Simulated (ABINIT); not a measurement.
SiS2:

```
S Si
1.0
    -2.78200    4.77250    2.77600
     2.78200   -4.77250    2.77600
     2.78200    4.77250   -2.77600
S Si
4 2
Direct
  0.38180 0.70880 0.09060
  0.61820 0.29120 0.90940
  0.88180 0.79120 0.67300
  0.11820 0.20880 0.32700
  0.25000 0.25000 0.00000
  0.75000 0.75000 0.00000
```

Base run:

```yaml
Program: ABINIT 10.8.3 (patched build)
Functional: PBE
Potentials_or_basis: JTH PAW PBE v2.0
Cutoff: 544 eV
k_mesh: 7 × 7 × 7
Occupations: fermi-dirac, width 0.05 eV
Spin: no spin polarisation
```

Its results: band gap on the k mesh 2.76 eV, indirect (least direct gap 3.12 eV); pressure 2.1 GPa; largest force 0.226 eV/Å.

Task: The run is repeated on the same cell with these changes: functional from PBE to PBEsol. What comes out?

Result: Band gap on the k mesh 2.68 eV, indirect (least direct gap 3.06 eV); pressure 0.6 GPa; largest force 0.143 eV/Å.

PBEsol binds more tightly than PBE, so the same cell stands under less pressure.

Caveats: an odd mesh through Γ misses points on the zone boundary, where band edges often lie (some runs); the PAW data sets were made with another functional, which shifts forces and pressure a little (some runs).

Not every run made on this cell is shown here.

Wall-clock times with 6 atoms in the input: PBE single point, 7.9 min on one thread of Arm Neoverse V1; PBEsol band structure, 14 min on one thread of Arm Neoverse V2. Launch command: `abinit run.abi > log 2>&1`. This isn't a like-for-like benchmark. The hosts were shared with other jobs.
